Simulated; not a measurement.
Crystal: ZrCu.

```
Zr Cu
1.0
     3.25266    0.00000    0.00000
     0.00000    3.25266    0.00000
     0.00000    0.00000    3.25266
Zr Cu
1 1
Direct
  0.50000 0.50000 0.50000
  0.00000 0.00000 0.00000
```

The cell comes from a database or a generator and needn't be the stable form of this composition.

| Item | Value |
| --- | --- |
| Program | unnamed code |
| Task | single point |
| Functional | PBE |
| Potentials or basis | built-in PAW |
| Cutoff | 420 eV (not typed: the program's choice for these potentials) |
| k mesh | 8 × 8 × 8 |
| Occupations | fermi-dirac, width 0.05 eV |
| Spin | no spin polarisation |

On this cell: pressure 2.1 GPa; largest force zero by symmetry; band gap on the k mesh none (metal or under the smearing width).

The same run follows on a disturbed copy (atoms moved at random, drawn with an rms of 0.05 Å):

```
Zr Cu
1.0
     3.25266    0.00000    0.00000
     0.00000    3.25266    0.00000
     0.00000    0.00000    3.25266
Zr Cu
1 1
Direct
  0.49711 0.48893 0.49318
  0.98253 0.00056 0.00412
```

Task: What changes?

Result: The energy (extrapolated to zero smearing) moves by +4.2 meV/atom; pressure 2.3 GPa; largest force 0.242 eV/Å; band gap on the k mesh none (metal or under the smearing width).

Forces on the atoms (eV/Å):
```
Zr  -0.163  0.130  0.123
Cu   0.163 -0.130 -0.123
```

Stress tensor (GPa, compression positive):
```
 2.27 -0.09 -0.09
-0.09  2.28  0.07
-0.09  0.07  2.28
```

Timing: of two timed runs behind this (PBE single point; inputs of 2 atoms), the shorter needed 0.62 s of wall time and the longer 6.2 s, on 2 threads of AMD EPYC 9R14 (Zen 4). Launch command: `dft run input.yaml --threads 2 --pin off --max-ram 5120MiB --backend cpu --events-out ev --progress --plain --runs-dir out`. The hosts were shared with other jobs. The program was a development build.
